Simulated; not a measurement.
**Quadrupolar parameters in LaGaO₃**

The cell is a Materials Project structure (computed, not necessarily an observed phase).

Space group Pnma (No. 62); a = 5.5463, b = 7.8505, c = 5.5942 Å.

```csv
site,Wyckoff,site symmetry,x,y,z
La,4c,.m.,0.4952,0.2500,0.5081
Ga,4b,-1,0.0000,0.5000,0.5000
O9,8d,1,0.7444,0.4555,0.7458
O10,4c,.m.,0.4991,0.7500,0.9187
```

One atom of each set is listed.

Computed with an electronic-structure code: DFT, PBE, plane waves and PAW, scalar-relativistic, 420 eV cutoff, Γ-centred 5×3×5 k-points, Fermi–Dirac smearing 0.02 eV.

Conventions: |V_zz| ≥ |V_yy| ≥ |V_xx|, η = (V_xx − V_yy)/V_zz, C_Q = eQV_zz/h.

La-139: I = 7/2, Q = 206.0 mb; ⁷¹Ga: I = 3/2, Q = 107.0 mb; O-17: I = 5/2, Q = -25.58 mb. Nuclear quadrupole moments: year-2017 set (Pyykkö).

```
site  atoms                                                first shell  V_zz (10²¹ V/m²)     η  C_Q (MHz)
  La      4                5 O at 2.39–2.54 Å; also 2 O at 2.79–2.85 Å            -11.09  0.63      -55.2
  Ga      4                                         6 O at 2.00–2.01 Å             -0.81  0.14      -2.10
  O9      8  2 Ga at 2.00–2.01 Å, angle 160°; also 4 La at 2.51–3.10 Å              5.90  0.04      -3.65
 O10      4   2 Ga at 2.01 Å, 1 La at 2.39 Å; also 3 La at 2.79–3.21 Å              6.03  0.22      -3.73
```

At La V_zz points along its shortest bond, to O (within 7°). At O9 V_zz points along the line of its two bonds (within 5°).

Without spin–orbit coupling (the program notes it for La) the gradients can shift by some per cent, and by up to a factor of two, as the program warns.

Time and hardware: the run behind this (20 atoms in its input) needed 39 s (wall time) on one thread of Intel Xeon 6975P-C (Granite Rapids). Launch command: `dft run input.yaml --threads 1 --pin off --max-ram 2560MiB --backend cpu --events-out ev --progress --plain --runs-dir out`. The host was shared with other jobs. The program was a development build.
